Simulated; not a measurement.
Space group Pm-3m (No. 221). a = 3.122 Å, b = 3.122 Å, c = 3.122 Å, α = 90.00°, β = 90.00°, γ = 90.00°
```tsv
atom	site	symmetry	x	y	z
Mg	1a	m-3m	0.0000	0.0000	0.0000
Rh	1b	m-3m	0.5000	0.5000	0.5000
```

Equation of state of this MgRh structure (not necessarily the ground state), with shape and atoms relaxed at each volume where symmetry leaves them free. It has no gap at any of these volumes. Computed with DFT PBE, scalar-relativistic, plane waves, PAW.

Cutoff 420 eV; k points 14×14×14 on the computed 2-atom cell (Γ-centred); Gaussian smearing, width 0.10 eV; no spin polarisation.

```csv
V (Å³/atom),E − E(largest V) (meV/atom),P (GPa)
13.393,52.90,19.64
13.849,6.09,13.43
14.306,-24.45,8.19
14.762,-41.23,3.75
15.219,-46.34,-0.02
15.676,-41.56,-3.21
16.132,-28.40,-5.92
16.741,0.00,-8.89
```

Problem. Fit a third-order Birch–Murnaghan equation to E(V).

Solution. V0 = 15.21 Å³/atom, B0 = 115 GPa, B0' = 4.5.

Timing: 8 of the runs behind this (inputs of 2 atoms) took 2.4 to 3.5 s of wall time each (median 2.6 s), on 1 to 4 threads of AMD EPYC 7R43 (Zen 3), where recorded. Some hosts were shared, and the program was a development build.
